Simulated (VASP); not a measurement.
Wanted: the native input for a VASP 6.6.1 run.

```yaml
Task: relaxation of cell and atoms
Functional: PBE
Potentials_or_basis: VASP PAW PBE potentials, release 64 (Sn_d, Sb)
Cutoff: 600 eV
k_mesh: 12 × 12 × 12
Occupations: gaussian, width 0.1 eV
Spin: no spin polarisation
Dipole_correction: no
Further_INCAR_settings: ALGO = Normal; EDIFF = 1e-07; IBRION = 2; EDIFFG = -0.005; NSW = 100; ISIF = 3
```

The structure of SnSb lies in POSCAR:

```
SnSb
1.0
    0.0000000000      3.0650000000      3.0650000000
    3.0650000000      0.0000000000      3.0650000000
    3.0650000000      3.0650000000      0.0000000000
Sn Sb
1 1
Direct
    0.0000000000      0.0000000000      0.0000000000
    0.5000000000      0.5000000000      0.5000000000
```

Measurements of this composition are mostly on another form, of space group No. 166.

These files were run (other wordings do the same):

INCAR

```
SYSTEM = SnSb
ALGO = Normal ; EDIFF = 1E-7
EDIFFG = -0.005 ; ENCUT = 600
GGA = PE ; IBRION = 2
ISIF = 3 ; ISMEAR = 0
LASPH = .TRUE. ; LCHARG = .FALSE.
LREAL = .FALSE. ; LWAVE = .FALSE.
NELM = 100 ; NSW = 100
PREC = Accurate ; SIGMA = 0.1
```

KPOINTS

```
k-points
0
G
  12 12 12
  0 0 0
```

Potentials or basis: VASP PAW PBE potentials, release 64 (Sn_d, Sb).

The run is started by

```console
$ cat potpaw_PBE.64/Sn_d/POTCAR potpaw_PBE.64/Sb/POTCAR > POTCAR
$ mpirun -np 1 vasp_std > vasp.out
```

Results of the run:

```json
{"Relaxed volume": "29.62 Å³/atom", "Relaxed cell": "a = 4.375 Å, b = 4.375 Å, c = 4.375 Å, α = 60.00°, β = 60.00°, γ = 60.00°", "Space group after relaxing (to 0.05 Å)": "Fm-3m (No. 225)", "Energy gained by relaxing": "3.9 meV/atom", "Ionic steps": "3", "Pressure after relaxing": "0.0 GPa", "Band gap on the k mesh": "none (metal or under the smearing width)"}
```

Run time: 110 s on 1 thread of Intel(R) Xeon(R) Platinum 8259CL CPU @ 2.50GHz (Skylake/Cascade Lake) (shared host), peak memory 0.25 GiB.
